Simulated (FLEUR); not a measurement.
Here is a FLEUR MaX-R8.1 (later development tree) calculation.

File inp.xml:

```xml
<?xml version="1.0" encoding="UTF-8" standalone="no"?>
<fleurInput fleurInputVersion="0.39">
   <comment>
      TiAu                                                                                                
   </comment>
   <calculationSetup>
      <cutoffs Kmax="4.1" Gmax="12.7" GmaxXC="12.7" numbands="0"/>
      <scfLoop itmax="100" minDistance="0.0002" maxIterBroyd="50" imix="Anderson" alpha="0.05" precondParam="0.0" spinf="2.0" sdNocoIR="T"/>
      <coreElectrons ctail="T" frcor="F" kcrel="0" coretail_lmax="0"/>
      <xcFunctional name="vwn" relativisticCorrections="F"/>
      <magnetism jspins="2"/>
      <soc l_soc="F" theta="0.0" phi="0.0" spav="F"/>
      <expertModes spex="0" secvar="F"/>
      <geometryOptimization l_f="F" forcealpha="1.0" forcemix="BFGS" epsdisp="0.00001" epsforce="0.00001"/>
      <ldaU l_linMix="F" mixParam="0.05" spinf="1.0"/>
   </calculationSetup>
   <cell>
      <bzIntegration valenceElectrons="31.0" mode="hist" fermiSmearingEnergy="0.00183747">
         <kPointListSelection listName="default-1"/>
         <!-- k-points included here -->
         <xi:include xmlns:xi="http://www.w3.org/2001/XInclude" href="kpts.xml"> </xi:include>
      </bzIntegration>
      <!-- symmetry operations included here -->
      <xi:include xmlns:xi="http://www.w3.org/2001/XInclude" href="sym.xml"> </xi:include>
      <bulkLattice scale="1.0">
         <bravaisMatrix>
            <row-1>    5.6436215804967924     0.0000000000000000     0.0000000000000000</row-1>
            <row-2>   -2.8218107902483962     4.8875196580202305     0.0000000000000000</row-2>
            <row-3>    0.0000000000000000     0.0000000000000000     8.6058467864986419</row-3>
         </bravaisMatrix>
      </bulkLattice>
   </cell>
   <atomSpecies>
      <species name="Gold (Au)" element="Au" atomicNumber="79">
         <mtSphere radius="2.47" gridPoints="827" logIncrement="0.016"/>
         <atomicCutoffs lmax="10" lnonsphr="10"/>
         <electronConfig flipSpins="F">
            <coreConfig>(1s1/2) (2s1/2) (2p1/2) (2p3/2) (3s1/2) (3p1/2) (3p3/2) (4s1/2) (3d3/2) (3d5/2) (4p1/2) (4p3/2) (4d3/2) (4d5/2) (4f5/2) (4f7/2)</coreConfig>
            <valenceConfig>(5s1/2) (5p1/2) (5p3/2) (6s1/2) (5d3/2) (5d5/2)</valenceConfig>
            <stateOccupation state="(6s1/2)" spinUp="0.500000" spinDown="0.500000"/>
         </electronConfig>
         <energyParameters s="6" p="6" d="5" f="5"/>
         <lo type="SCLO" l="0" n="5" eDeriv="0"/>
         <lo type="SCLO" l="1" n="5" eDeriv="0"/>
         <lo type="SCLO" l="1" n="5" eDeriv="1"/>
         <lo type="SCLO" l="2" n="5" eDeriv="2"/>
         <lo type="SCLO" l="3" n="5" eDeriv="2"/>
      </species>
      <species name="Titanium (1.001" element="Ti" atomicNumber="22">
         <mtSphere radius="2.47" gridPoints="827" logIncrement="0.015"/>
         <atomicCutoffs lmax="10" lnonsphr="10"/>
         <electronConfig flipSpins="F">
            <coreConfig>(1s1/2) (2s1/2) (2p1/2) (2p3/2)</coreConfig>
            <valenceConfig>(3s1/2) (3p1/2) (3p3/2) (4s1/2) (3d3/2) (3d5/2)</valenceConfig>
            <stateOccupation state="(3d3/2)" spinUp="0.4" spinDown="0.4"/>
            <stateOccupation state="(3d5/2)" spinUp="1.1005" spinDown="0.0995"/>
         </electronConfig>
         <energyParameters s="4" p="4" d="3" f="4"/>
         <ldaU l="2" U="2" J="0.0" l_amf="F"/>
         <lo type="SCLO" l="0" n="3" eDeriv="0"/>
         <lo type="SCLO" l="1" n="3" eDeriv="0"/>
         <lo type="SCLO" l="1" n="3" eDeriv="1"/>
         <lo type="SCLO" l="3" n="4" eDeriv="2"/>
      </species>
   </atomSpecies>
   <atomGroups>
      <atomGroup species="Gold (Au)">
         <relPos label="                   1">1.000/3.000 -1.000/3.000 1.000/2.000</relPos>
         <force calculate="T" relaxXYZ="TTT"/>
      </atomGroup>
      <atomGroup species="Titanium (1.001">
         <relPos label="                   2">.0000000000 .0000000000 .0000000000</relPos>
         <force calculate="T" relaxXYZ="TTT"/>
      </atomGroup>
   </atomGroups>
   <output dos="F" band="F" slice="F">
      <checks vchk="F" cdinf="F"/>
      <bandDOS minEnergy="-.5*Htr" maxEnergy="0.5*Htr" sigma="0.015" storeEVData="T"/>
      <vacuumDOS vacdos="F" integ="F" star="F" nstars="0" locx1="0.0" locy1="0.0" locx2="0.0" locy2="0.0" nstm="0" tworkf="0.0"/>
      <unfoldingBand unfoldBand="F" supercellX="1" supercellY="1" supercellZ="1"/>
      <plotting iplot="0" polar="F">
         <plot TwoD="T" vec1="  1.0  0.0  0.0" vec2="  0.0  1.0  0.0" vec3="  0.0  0.0  1.0" zero="  0.0  0.0  0.0" file="plot"/>
      </plotting>
      <chargeDensitySlicing numkpt="0" minEigenval="0.0" maxEigenval="0.0" nnne="0" pallst="F"/>
      <specialOutput eonly="F"/>
      <moessbauerParams electricFieldGradient="T" isomerShift="T" coreHyperfine="T" valenceHyperfine="T"/>
      <magneticCircularDichroism mcd="F" energyLo="-10.0" energyUp="0.0"/>
   </output>
  <!-- We include the file relax.xml here to enable relaxations (see documentation) -->
  <xi:include xmlns:xi="http://www.w3.org/2001/XInclude" href="relax.xml"> <xi:fallback/> </xi:include>
</fleurInput>
```

File crystal.txt:

```
TiAu
&input cartesian=F /
2.9864759274  0.0000000000  0.0000000000
-1.4932379637  2.5863640209  0.0000000000
0.0000000000  0.0000000000  4.5540180000
1.8897261246
1.0 1.0 1.0

2
79 0.3333333333  0.6666666667  0.5000000000
22 0.0000000000  0.0000000000  0.0000000000 : 1.001

&kpt div1=8 div2=8 div3=5 gamma=T /
```

Contents of inp.xml (dos):

```
<?xml version="1.0" encoding="UTF-8" standalone="no"?>
<fleurInput fleurInputVersion="0.39">
   <comment>
      TiAu                                                                                                
   </comment>
   <calculationSetup>
      <cutoffs Kmax="4.1" Gmax="12.7" GmaxXC="12.7" numbands="0"/>
      <scfLoop itmax="100" minDistance="0.0002" maxIterBroyd="50" imix="Anderson" alpha="0.05" precondParam="0.0" spinf="2.0" sdNocoIR="T"/>
      <coreElectrons ctail="T" frcor="F" kcrel="0" coretail_lmax="0"/>
      <xcFunctional name="vwn" relativisticCorrections="F"/>
      <magnetism jspins="2"/>
      <soc l_soc="F" theta="0.0" phi="0.0" spav="F"/>
      <expertModes spex="0" secvar="F"/>
      <geometryOptimization l_f="F" forcealpha="1.0" forcemix="BFGS" epsdisp="0.00001" epsforce="0.00001"/>
      <ldaU l_linMix="F" mixParam="0.05" spinf="1.0"/>
   </calculationSetup>
   <cell>
      <bzIntegration valenceElectrons="31.0" mode="hist" fermiSmearingEnergy="0.00183747">
         <kPointListSelection listName="default-1"/>
         <!-- k-points included here -->
         <xi:include xmlns:xi="http://www.w3.org/2001/XInclude" href="kpts.xml"> </xi:include>
      </bzIntegration>
      <!-- symmetry operations included here -->
      <xi:include xmlns:xi="http://www.w3.org/2001/XInclude" href="sym.xml"> </xi:include>
      <bulkLattice scale="1.0">
         <bravaisMatrix>
            <row-1>    5.6436215804967924     0.0000000000000000     0.0000000000000000</row-1>
            <row-2>   -2.8218107902483962     4.8875196580202305     0.0000000000000000</row-2>
            <row-3>    0.0000000000000000     0.0000000000000000     8.6058467864986419</row-3>
         </bravaisMatrix>
      </bulkLattice>
   </cell>
   <atomSpecies>
      <species name="Gold (Au)" element="Au" atomicNumber="79">
         <mtSphere radius="2.47" gridPoints="827" logIncrement="0.016"/>
         <atomicCutoffs lmax="10" lnonsphr="10"/>
         <electronConfig flipSpins="F">
            <coreConfig>(1s1/2) (2s1/2) (2p1/2) (2p3/2) (3s1/2) (3p1/2) (3p3/2) (4s1/2) (3d3/2) (3d5/2) (4p1/2) (4p3/2) (4d3/2) (4d5/2) (4f5/2) (4f7/2)</coreConfig>
            <valenceConfig>(5s1/2) (5p1/2) (5p3/2) (6s1/2) (5d3/2) (5d5/2)</valenceConfig>
            <stateOccupation state="(6s1/2)" spinUp="0.500000" spinDown="0.500000"/>
         </electronConfig>
         <energyParameters s="6" p="6" d="5" f="5"/>
         <lo type="SCLO" l="0" n="5" eDeriv="0"/>
         <lo type="SCLO" l="1" n="5" eDeriv="0"/>
         <lo type="SCLO" l="1" n="5" eDeriv="1"/>
         <lo type="SCLO" l="2" n="5" eDeriv="2"/>
         <lo type="SCLO" l="3" n="5" eDeriv="2"/>
      </species>
      <species name="Titanium (1.001" element="Ti" atomicNumber="22">
         <mtSphere radius="2.47" gridPoints="827" logIncrement="0.015"/>
         <atomicCutoffs lmax="10" lnonsphr="10"/>
         <electronConfig flipSpins="F">
            <coreConfig>(1s1/2) (2s1/2) (2p1/2) (2p3/2)</coreConfig>
            <valenceConfig>(3s1/2) (3p1/2) (3p3/2) (4s1/2) (3d3/2) (3d5/2)</valenceConfig>
            <stateOccupation state="(3d3/2)" spinUp="0.4" spinDown="0.4"/>
            <stateOccupation state="(3d5/2)" spinUp="1.1005" spinDown="0.0995"/>
         </electronConfig>
         <energyParameters s="4" p="4" d="3" f="4"/>
         <ldaU l="2" U="2" J="0.0" l_amf="F"/>
         <lo type="SCLO" l="0" n="3" eDeriv="0"/>
         <lo type="SCLO" l="1" n="3" eDeriv="0"/>
         <lo type="SCLO" l="1" n="3" eDeriv="1"/>
         <lo type="SCLO" l="3" n="4" eDeriv="2"/>
      </species>
   </atomSpecies>
   <atomGroups>
      <atomGroup species="Gold (Au)">
         <relPos label="                   1">1.000/3.000 -1.000/3.000 1.000/2.000</relPos>
         <force calculate="T" relaxXYZ="TTT"/>
      </atomGroup>
      <atomGroup species="Titanium (1.001">
         <relPos label="                   2">.0000000000 .0000000000 .0000000000</relPos>
         <force calculate="T" relaxXYZ="TTT"/>
      </atomGroup>
   </atomGroups>
   <output dos="T" band="F" slice="F">
      <checks vchk="F" cdinf="F"/>
      <bandDOS minEnergy="-0.8*Htr" maxEnergy="0.5*Htr" sigma="0.005" storeEVData="T"/>
      <vacuumDOS vacdos="F" integ="F" star="F" nstars="0" locx1="0.0" locy1="0.0" locx2="0.0" locy2="0.0" nstm="0" tworkf="0.0"/>
      <unfoldingBand unfoldBand="F" supercellX="1" supercellY="1" supercellZ="1"/>
      <plotting iplot="0" polar="F">
         <plot TwoD="T" vec1="  1.0  0.0  0.0" vec2="  0.0  1.0  0.0" vec3="  0.0  0.0  1.0" zero="  0.0  0.0  0.0" file="plot"/>
      </plotting>
      <chargeDensitySlicing numkpt="0" minEigenval="0.0" maxEigenval="0.0" nnne="0" pallst="F"/>
      <specialOutput eonly="F"/>
      <moessbauerParams electricFieldGradient="T" isomerShift="T" coreHyperfine="T" valenceHyperfine="T"/>
      <magneticCircularDichroism mcd="F" energyLo="-10.0" energyUp="0.0"/>
   </output>
  <!-- We include the file relax.xml here to enable relaxations (see documentation) -->
  <xi:include xmlns:xi="http://www.w3.org/2001/XInclude" href="relax.xml"> <xi:fallback/> </xi:include>
</fleurInput>
```

Potentials or basis: all-electron, FLAPW.

Run with:

```sh
$ inpgen -f crystal.txt -profile fastHighL
$ # inp.xml edited to the form shown
$ fleur_MPI
$ fleur_MPI   # second run, on inp.xml (dos)
```

Predict the band gap on the k mesh.

none (metal or under the smearing width).

Estimate the site moments.

Au +0.01; Ti +0.63 μB.

Predict the net moment.

0.83 μB per cell.

Eigenvalues of the final occupation matrices:
| site | spin | trace | eigenvalues |
| --- | --- | --- | --- |
| atom type 2 | 1 | 1.25 | 0.21 0.21 0.21 0.31 0.31 |
| atom type 2 | 2 | 0.66 | 0.09 0.12 0.12 0.17 0.17 |

Caveat: the U is typed as a test and isn't derived for this compound. The state reached can hang on the start; a lower one may exist.

Cost: the FLEUR run behind this (2 atoms in its input) needed 89 s of wall time on one thread of Arm Neoverse V2. Launch command: `inpgen -f crystal.txt -profile fastHighL; fleur_MPI; fleur_MPI (dos)`. The host was shared with other jobs, which can slow a run.
